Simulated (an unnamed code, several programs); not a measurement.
WO3 (started from an entry of an open crystallographic database), relaxed with r2SCAN in the unnamed code (plane waves, PAW): it is tetragonal, P4/nmm (No. 129); a = 5.300 Å, c = 3.969 Å in the conventional setting, 13.94 Å³ an atom. Around W lie 6 O at 1.74–2.23 Å; around O lie 2 W at 1.89 Å; around O lie 2 W at 1.74–2.23 Å. The cell was then scaled with its shape and fractional coordinates held, which makes it stiffer than a relaxed compression. The values are computed, spin-unpolarised, and not measurements.

```csv
V (Å³/atom),E (meV/atom)
13.104,42.66
13.522,10.10
13.940,0.00
14.777,34.21
```

Task: Pass a cubic E = c₀ + c₁u + c₂u² + c₃u³, with u = V − 13.836 Å³, through these points.

Result: c₀ = 0.59, c₁ = -11.566, c₂ = 57.261, c₃ = -7.4430 (meV and Å³).

Task: Where is the minimum, and what bulk modulus follows?

Result: dE/du = 0 at u = +0.103, so V₀ = 13.94 Å³. B = V₀ d²E/dV² = 13.94 × (2c₂ + 6c₃u) = 13.94 × 109.920 = 1532 meV/Å³, and 1 meV/Å³ is 0.16022 GPa: 245 GPa. A third-order Birch-Murnaghan fit to all five points gives 13.94 Å³ and 243 GPa.

Task: Predict the energy and the pressure at the withheld volume, 14.358 Å³.

Result: With u = +0.522: E ≈ 9.10 meV and P = −dE/dV ≈ -6.75 GPa. The run gives 9.00 meV and, from its stress, -6.72 GPa.

Time and hardware: 5 of the runs behind this (r2SCAN single point; inputs of 8 atoms) took 8.4 to 9.2 s of wall time each (median 9 s), on 2 threads of Arm Neoverse V1. Launch command: `dft run input.yaml --threads 2 --pin off --max-ram 3686MiB --backend cpu --events-out ev --progress --plain --runs-dir out`. The hosts were shared, so the times are rough. The unnamed code was a development build.
